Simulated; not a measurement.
Crystal: In2Pt (Damiaoite).

```xyz
3
Lattice="0.0000 3.1820 3.1820 3.1820 0.0000 3.1820 3.1820 3.1820 0.0000" Properties=species:S:1:pos:R:3 pbc="T T T"
Pt    0.0000    0.0000    0.0000
In    4.7730    4.7730    4.7730
In    1.5910    1.5910    1.5910
```

* Program: an electronic-structure code
* Task: relaxation of cell and atoms
* Functional: RPBE
* Dispersion: D3(BJ)
* Potentials or basis: built-in PAW
* Cutoff: 420 eV (not typed: the program's choice for these potentials)
* k mesh: 7 × 7 × 7
* Occupations: fermi-dirac, width 0.05 eV
* Spin: no spin polarisation

At the start: volume 21.48 Å³/atom.

**Question.** Where does the relaxation end?

**Answer.** It ends after 5 steps and the volume is 19.22 Å³/atom (-10.5 %); space group Fm-3m (No. 225, to 0.05 Å).

Step by step:
```
step  energy change (eV)  largest force (eV/Å)  volume (Å³)
   1              0.0000                0.0000        64.44
   2             -0.2875                0.0000        55.46
   3             -0.3290                0.0000        58.15
   4             -0.3315                0.0000        57.67
   5             -0.3273                0.0000        57.67
```

Final structure:
```yaml
crystal:
  lattice:
    - [0.00000, 3.06640, 3.06640]
    - [3.06640, 0.00000, 3.06640]
    - [3.06640, 3.06640, 0.00000]
  atoms:
    - { symbol: Pt, position: [0.00000, 0.00000, 0.00000] }
    - { symbol: In, position: [0.75000, 0.75000, 0.75000] }
    - { symbol: In, position: [0.25000, 0.25000, 0.25000] }
```

Caveat: the plane-wave basis is chosen anew once the cell has moved, so the energies of steps on either side of that aren't comparable; the volume moved by -11 % from the deposited cell, more than functionals usually miss; pairwise dispersion overbinds metals, which lowers pressure and volume; the PAW data sets come from PBE, with cores solved anew for the run's functional, which leaves a small shift of forces and pressure.

Cost: a run of the RPBE+D3(BJ) cell relaxation behind this (3 atoms in its input) needed 7.2 s of wall time on one thread of Intel Xeon at 2.3 GHz, with a peak memory of 0.39 GiB. Launch command: `dft run input.yaml --threads 1 --pin off --max-ram 3584MiB --backend cpu --events-out ev --progress --plain --runs-dir out`. The host was shared, and the program was a development build.
